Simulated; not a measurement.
Al2O3 with Si replacing Al: which input changes reach the field gradients?

Cell: a supercell of Al2O3 (corundum type, R-3c) built from a refined structure from the COD, with all atoms left at the host's positions.

Space group R3:H (No. 146); a = 9.5210, c = 12.9956 Å, γ = 120.00°.

| site | Wyckoff | site symmetry | x | y | z |
| --- | --- | --- | --- | --- | --- |
| Si | 3a | 3. | 0.0000 | 0.0000 | 0.3522 |
| Al2 | 9b | 1 | 0.1667 | 0.8333 | 0.6855 |
| Al5 | 3a | 3. | 0.0000 | 0.0000 | 0.1478 |
| Al6 | 9b | 1 | 0.1667 | 0.8333 | 0.4812 |
| Al9 | 3a | 3. | 0.0000 | 0.0000 | 0.6478 |
| Al10 | 9b | 1 | 0.8333 | 0.1667 | 0.3145 |
| Al13 | 3a | 3. | 0.0000 | 0.0000 | 0.8522 |
| Al14 | 9b | 1 | 0.8333 | 0.1667 | 0.5188 |
| O17 | 9b | 1 | 0.8200 | 0.9867 | 0.5833 |
| O18 | 9b | 1 | 0.3200 | 0.4867 | 0.5833 |
| O19 | 9b | 1 | 0.1533 | 0.1533 | 0.2500 |
| O20 | 9b | 1 | 0.3200 | 0.9867 | 0.5833 |
| O29 | 9b | 1 | 0.1800 | 0.0133 | 0.4167 |
| O30 | 9b | 1 | 0.6800 | 0.5133 | 0.4167 |
| O31 | 9b | 1 | 0.8467 | 0.8467 | 0.7500 |
| O32 | 9b | 1 | 0.6800 | 0.0133 | 0.4167 |

One atom of each set is listed; the run and its k-mesh use a cell of 40 atoms with edges of 7.00, 7.00, 7.00 Å.

Reference run. Computed with an electronic-structure code: DFT, PBE, plane waves and PAW, scalar-relativistic, 420 eV cutoff, Γ-centred 3×3×3 k-points, Fermi–Dirac smearing 0.01 eV, cell charge +1.

It gives V_zz (10²¹ V/m²) Si 0.58 (η 0.00), O29 7.47 (η 0.67), Al14 1.11 (η 0.47), among others. Each of these runs changes the input as listed (caps on SCF iterations aside):

A. hamiltonian.hubbard: not typed → {sites: [{species: Si, l: p, u_eff: 20.0}]}
B. scf.mixing.preconditioner: not typed → local_kerker; total_charge: 1 → 0

Q: Which of these changes matter for the gradients?

A: 

| run | Si V_zz (η) | O29 V_zz (η) | Al14 V_zz (η) | largest change of a gradient tensor, all atoms | note |
| --- | --- | --- | --- | --- | --- |
| A | 0.83 (0.00) | -5.23 (0.99) | 1.04 (0.47) | 2.73 | converged; on O29 the largest value lies along another axis |
| B | 0.53 (0.00) | -4.88 (0.97) | 0.64 (0.43) | 2.89 | converged; neutral cell; no gap left; on O29 the largest value lies along another axis; odd number of electrons without spin polarisation |

Several of them move the gradients by like amounts. Run A holds an enormous U, so its numbers aren't properties of the crystal.

In run B the shift comes from total_charge: the other keys steer the path to self-consistency or leave the density as it is.

On the reference run: The defect repeats with the cell of 40 atoms, so it feels its images: sites between two images don't show the values beside a lone defect, and zeros or small values of η there can come from the images' arrangement. Al and O carry a gradient in the pure host already, so the values there aren't the defect's effect alone. A uniform background compensates the cell's charge. The cell keeps the host's lattice, where the PBE pressure is 8 GPa (in a charged cell this depends on the convention for the mean potential). The neighbours have not yet relaxed around the defect (largest force 2.6 eV/Å), so a real crystal will differ.

Cost: 3 timed runs behind this (inputs of 40 atoms) took 25 to 29 s of wall time each, on one thread of Intel Xeon 6975P-C (Granite Rapids). Launch command: `dft run input.yaml --threads 1 --pin off --max-ram 3072MiB --backend cpu --events-out ev --progress --plain --runs-dir out`. The machines were shared, so the times are rough. The program was a development build.
